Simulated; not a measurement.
## LaNi2P2: single point with PBE

The system is LaNi2P2.

```
La Ni P
1.0
    -2.00350    2.00350    4.81600
     2.00350   -2.00350    4.81600
     2.00350    2.00350   -4.81600
La Ni P
1 2 2
Direct
  0.00000 0.00000 0.00000
  0.25000 0.75000 0.50000
  0.75000 0.25000 0.50000
  0.62400 0.62400 0.00000
  0.37600 0.37600 0.00000
```

- Program: an electronic-structure code
- Task: single point
- Functional: PBE
- Potentials or basis: built-in PAW
- Cutoff: 420 eV (not typed: the program's choice for these potentials)
- k mesh: 9 × 9 × 9
- Occupations: fermi-dirac, width 0.05 eV
- Spin: collinear spin, ferromagnetic start
- Starting moments: [0.0, 1.0, 1.0, 0.0, 0.0] μB

* Pressure: -0.6 GPa
* Largest force: 0.671 eV/Å
* Band gap on the k mesh: none (metal or under the smearing width)
* Net moment: 0.00 μB per cell
* Absolute moment: 0.00 μB per cell

Forces on the atoms (eV/Å):
```
La   0.000  0.000  0.000
Ni   0.000  0.000  0.000
Ni   0.000  0.000  0.000
P    0.000  0.000  0.671
P    0.000  0.000 -0.671
```

Stress tensor (GPa, compression positive):
```
-0.45  0.00  0.00
 0.00 -0.45  0.00
 0.00  0.00 -0.81
```

Levels at points of the mesh, in eV from the Fermi level:
Spin up:
```tsv
k point	band 26	band 27	band 28	band 29	band 30	band 31	band 32	band 33
(0.00, 0.00, 0.00)	-1.43	-1.12	-0.76	-0.02	-0.02	1.79	2.60	2.75
```
Spin down:
```
           k point  band 27  band 28  band 29  band 30  band 31  band 32
(0.00, 0.00, 0.00)    -1.12    -0.76    -0.02    -0.02     1.79     2.60
```

Wall time 24 s on 2 threads of Arm Neoverse V2, with other jobs on the host, peak memory 0.64 GiB.

Caveat: the starting moments weren't kept. Spin-orbit coupling is left out, which matters for the levels of La.
